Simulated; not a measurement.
# How the functional moves the response of Ti (P6_3/mmc) (r²SCAN, PBEsol)

```
CELL_PARAMETERS angstrom
2.93581 0.00000 0.00000
-1.46790 2.54248 0.00000
0.00000 0.00000 4.64207
ATOMIC_POSITIONS crystal
Ti 0.33333 0.66667 0.25000
Ti 0.66667 0.33333 0.75000
```

This cell (17.32 Å³ an atom) was relaxed by PAW under r²SCAN, and each functional gets its own cell relaxed so. Quantity: elastic moduli (Hill averages, relaxed ions; θ_D from sound speeds over directions).

Runs: (1) r²SCAN, all-electron LAPW, scalar-relativistic; k mesh 16×16×10, strains of ±0.008, Fermi-Dirac smearing of 0.100 eV, basis error target 0.5 meV/atom. (2) PBEsol, all-electron LAPW, scalar-relativistic; k mesh 18×18×10, strains of ±0.008, Fermi-Dirac smearing of 0.080 eV, basis error target 1 meV/atom.

Under r²SCAN: B = 117 GPa, G = 46.6 GPa, C11 = 178 GPa, C33 = 196 GPa, C44 = 48.0 GPa, ν = 0.324, θ_D = 410 K.

Problem. Which way does PBEsol move the volume, and by how much?

Solution. a = 2.901, c = 4.592 Å, 16.73 Å³ an atom: 3.4 % smaller.

Problem. What does PBEsol give for these quantities?

Solution. 

```
quantity    r²SCAN    PBEsol  change
       B   117 GPa   119 GPa    +2 %
       G  46.6 GPa  41.4 GPa   -11 %
     C11   178 GPa   173 GPa    -3 %
     C33   196 GPa   199 GPa    +2 %
     C44  48.0 GPa  39.9 GPa   -17 %
       ν     0.324     0.344    +6 %
     θ_D     410 K     385 K    -6 %
```

Limits of these numbers: responses of metals move with mesh and smearing; elastic stability says nothing of phonons or of other phases.

Wall time of the runs with 2 atoms in the input: PBEsol elastic-constant run, 7.4 min on one thread of Intel Xeon 6975P-C (Granite Rapids); r2SCAN elastic-constant run, 14 min on one thread of Arm Neoverse V2. Launch command of the longer: `dft run input.yaml --threads 1 --pin off --max-ram 2560MiB --backend cpu --events-out ev --progress --plain --runs-dir out`. Each time covers all that its run computed. The hosts were shared, so the times are rough. The program was a development build.
